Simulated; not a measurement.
Computed properties of ThB2Ru3

```
Th B Ru
1.0
     5.52800    0.00000    0.00000
    -2.76400    4.78739    0.00000
     0.00000    0.00000    3.07000
Th B Ru
1 2 3
Direct
  0.00000 0.00000 0.00000
  0.33333 0.66667 0.00000
  0.66667 0.33333 0.00000
  0.50000 0.00000 0.50000
  0.50000 0.50000 0.50000
  0.00000 0.50000 0.50000
```

Atom numbers follow the list: Th1, B2, B3, Ru4, Ru5, Ru6.

Conventional cell: a = 5.528 Å, b = 5.528 Å, c = 3.070 Å, α = 90.00°, β = 90.00°, γ = 120.00°. Th (atom 1) has 2 Th at 3.07 Å and 12 Ru at 3.16 Å and 6 B at 3.19 Å as nearest neighbours. B (atom 2) is surrounded by 6 Ru at 2.21 Å. Ru (atom 4) has 4 B at 2.21 Å as nearest neighbours.

The cell is COD entry 4331431, as deposited and not checked against the literature; nothing was relaxed.

No spin–orbit coupling, which matters for the heavy atoms here.

Methods: DFT, PBE, all-electron LAPW, scalar-relativistic; DFT, PBE, PAW with the program's default frozen-core files, scalar-relativistic.

For LAPW: a Γ-centred 6×6×9 k mesh, Fermi–Dirac smearing of 0.05 eV, basis error target 0.5 meV/atom, no spin polarisation. PAW takes a cutoff of 420 eV at this cell. The runs share mesh, smearing and spin set-up. Values come from LAPW unless marked.

```yaml
Bader_charges_from_the_PAW_run: Th1 +1.54, B2 -0.32, Ru4 -0.30 e
Volume_per_atom: 13.54 Å³
```

Problem. Löwdin charges (with 0.17 e of the cell spilling out of the atomic basis, so their sizes and signs hang on that basis): what does the calculation give?

Solution. Th1 0.19, B2 -0.57, Ru4 0.37 e.

Problem. Give the computed value. Band gap.

Solution. none: bands cross the Fermi level, a metal.

Problem. Predict this quantity. Density of states at the Fermi level (0.2 eV bin).

Solution. 5.11 states/eV per cell.

Problem. Give the computed value. Stress xx, yy, zz (compression positive).

Solution. 2.03, 2.03, 1.53 GPa.

Problem. Pressure at this cell: what does the calculation give?

Solution. 1.87 GPa.

Of two timed runs behind this (inputs of 6 atoms), the shorter took 25 s of wall time and the longer 88 s, on 2 threads (processor not recorded). The program was a development build.
